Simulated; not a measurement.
**A plane-wave run on MgSO4**

input.yaml

```yaml
crystal:
  lattice:
    - [2.616162, 3.981655, 0.0]
    - [2.616162, -3.981655, 0.0]
    - [0.0, 0.0, -6.567473]
  atoms:
    - { symbol: Mg, position: [0.0, 0.0, 0.0] }
    - { symbol: Mg, position: [0.0, 0.0, 0.5] }
    - { symbol: S, position: [0.35078, 0.64922, 0.75] }
    - { symbol: S, position: [0.64922, 0.35078, 0.25] }
    - { symbol: O, position: [0.24939, 0.75061, 0.93643] }
    - { symbol: O, position: [0.75061, 0.24939, 0.43643] }
    - { symbol: O, position: [0.75061, 0.24939, 0.06357] }
    - { symbol: O, position: [0.24939, 0.75061, 0.56357] }
    - { symbol: O, position: [0.69505, 0.77137, 0.75] }
    - { symbol: O, position: [0.30495, 0.22863, 0.25] }
    - { symbol: O, position: [0.77137, 0.69505, 0.25] }
    - { symbol: O, position: [0.22863, 0.30495, 0.75] }
  symmetry: { tolerance: 0.0003 }
kpoints:
  mp_grid: { grid: [6, 6, 4], shift: [0, 0, 0] }
  band_path:
    path:
      - [0.0, 0.0, 0.0]
      - [0.5, -0.5, 0.0]
      - [0.64207004, -0.35792996, 0.0]
      - [0.35792996, 0.35792996, 0.0]
      - [0.0, 0.0, 0.0]
      - [0.0, 0.0, -0.5]
      - [0.35792996, 0.35792996, -0.5]
      - [0.64207004, -0.35792996, -0.5]
      - [0.5, -0.5, -0.5]
      - [0.5, -0.5, 0.0]
      - [0.0, 0.0, 0.0]
    npoints: 7
magnetization:
  spin_polarized: false
scf:
  occupations: { method: fermi_dirac }
  lower_state_search: "off"
  max_iter: 200
hamiltonian:
  pseudopotentials: { kind: paw }
  xc: r2scan
basis:
  ecutwfc: 500
  fft_grid_basis: typed
output:
  forces: true
  stress: true
  eigenvalues: true
  bader: true
  populations: true
  elf: true
  write_potential: true
  volumetric_format: npy
  dos:
    e_range: [-12, 8]
    de: 0.05
    projected: { site_lists: { Mg: [Mg], O: [O], S: [S] } }
checkpoint:
  read: saved_state
```

Run as

```sh
dft run input.yaml --threads 1 --pin off --max-ram 2560MiB --backend cpu --events-out ev --progress --plain --runs-dir out
```

The saved state is an earlier solution for the same cell, perhaps on another mesh. 

Parts of the output:

```
Pseudopotentials: kind: paw
Pseudopotential: Mg, paw, valence charge 10, recommended cutoff 500 eV (meta_gga), Mg.paw
Pseudopotential: S, paw, valence charge 6, recommended cutoff 500 eV (meta_gga), S.paw
Pseudopotential: O, paw, valence charge 6, recommended cutoff 500 eV (meta_gga), O.paw
Functional definition: r2SCAN
  exchange = r2scan_x(k0 = k0, k1 = k1, a1 = a1)
  correlation = r2scan_c
Crystal: 12 atoms, lattice volume = 136.822 Å³
Basis set: ecut = 500 eV, 3469 PW (Γ), exchange–correlation on 144×144×192 points (64 copies of the dense FFT grid, shifted against one another)
Bands: 52, of which v1, the nominal top of the filled ones, is band 40 counted from 1 (39 counted from 0)
Symmetry: 8 space group operations
Space group: Cmcm (ITA 63), of the structure as read, at distance tolerance 1.5e-3 Å
k-points: 39 of 144
Initial density: read from a saved state, or passed on in memory by an earlier SCF of this step, an earlier step, the calling program or the single point that the run made first
Functional: x = r2scan, c = r2scan; τ floored in thin density (d = 2e-4 eV/Å³)
SCF iter   1: F=-10217.7301 eV  Δρ=8.72e-4  dr2=1.75e-4  dr2_τ=7.94e-4
SCF iter   2: F=-10217.7303 eV  Δρ=4.47e-4  dr2=4.40e-5  dr2_τ=1.45e-4
SCF iter   3: F=-10217.7303 eV  Δρ=8.16e-5  dr2=5.29e-6  dr2_τ=2.69e-6
SCF iter   4: F=-10217.7303 eV  Δρ=2.10e-5  dr2=3.18e-7  dr2_τ=1.70e-7
SCF iter   5: F=-10217.7303 eV  Δρ=4.03e-6  dr2=1.21e-8  dr2_τ=8.16e-9
Free energy (F): -10217.7303 eV
Harris-Foulkes:  -10217.7303 eV  (|F-HF|=4.52e-8)
Internal energy: -10217.7303 eV  (E = F + TS)
E sigma→0 (E₀):  -10217.7303 eV
Fermi energy:    7.1766 eV
--- Per-component energies (eV) ---
  E_band       = -995.6842
  E_kinetic    = 1813.5925
  E_local      = -6821.4057  (includes V_loc(G=0)·N_el)
  E_nonlocal   = 622.2399
  E_hartree    = 2422.0589
  E_xc         = -828.7369
  E_vxc        = -1125.0009  (∫ρ·V_xc dr)
  E_paw        = -3097.8428  (= ΣΔE_a)
  E_vpaw       = -401.9437  (= ΣTr[D̂ρ^β])
  E_aug_tail   = 0.0085  (compensation charges beyond the density's cutoff)
  E_vtau       = 72.7073  (kinetic-family band-sum trace: ∫τ·v_τ [+ j·A + Jᵃ·Aᵃ] dr)
  E_ewald      = -4327.1172
  E_core_change = -0.5275  (= ΣΔE_core)
  E_smearing   =  0.0000  (= −TS)
--- Forces (eV/Å), atoms counted from 1 ---
  atom   1  Mg     0.0000     0.0000     0.0000
  atom   2  Mg     0.0000     0.0000     0.0000
  atom   3  S      0.0000    -0.1489     0.0000
  atom   4  S      0.0000     0.1489     0.0000
  atom   5  O      0.0000     0.1430     0.4273
  atom   6  O      0.0000    -0.1430     0.4273
  atom   7  O      0.0000    -0.1430    -0.4273
  atom   8  O      0.0000     0.1430    -0.4273
  atom   9  O     -0.0819    -0.1900     0.0000
  atom  10  O      0.0819     0.1900     0.0000
  atom  11  O     -0.0819     0.1900     0.0000
  atom  12  O      0.0819    -0.1900     0.0000
--- Stress (GPa, compression-positive) ---
       -3.4644       0.0000       0.0000
        0.0000      -4.0583       0.0000
        0.0000       0.0000      -4.7648
  P = ⅓ Tr σ = -4.0958 GPa (-40.958 kbar)
--- Löwdin populations: 12 sites ---
  site symbol       q [e]
     0     Mg      8.3656
     1     Mg      8.3656
     2      S      3.4316
     3      S      3.4316
     4      O      6.8681
     5      O      6.8681
     6      O      6.8681
     7      O      6.8681
     8      O      6.9288
     9      O      6.9288
    10      O      6.9288
    11      O      6.9288
  spilling = 0.0152 (of n_electrons = 80.0000)
--- Bader charges: 12 sites ---
  site symbol  charge [e]  shift [e]
     0     Mg      1.7956     0.0040
     1     Mg      1.7956     0.0040
     2      S      4.0819     0.0261
     3      S      4.0819     0.0261
     4      O     -1.4561     0.0051
     5      O     -1.4561     0.0051
     6      O     -1.4561     0.0051
     7      O     -1.4561     0.0051
     8      O     -1.4827     0.0060
     9      O     -1.4827     0.0060
    10      O     -1.4827     0.0060
    11      O     -1.4827     0.0060
```

Origin: a database entry at a rescaled volume.

Cost: 2.1 min on 1 thread of Intel(R) Xeon(R) 6975P-C (Granite Rapids) (shared host), peak memory 0.92 GiB (start from a saved density).
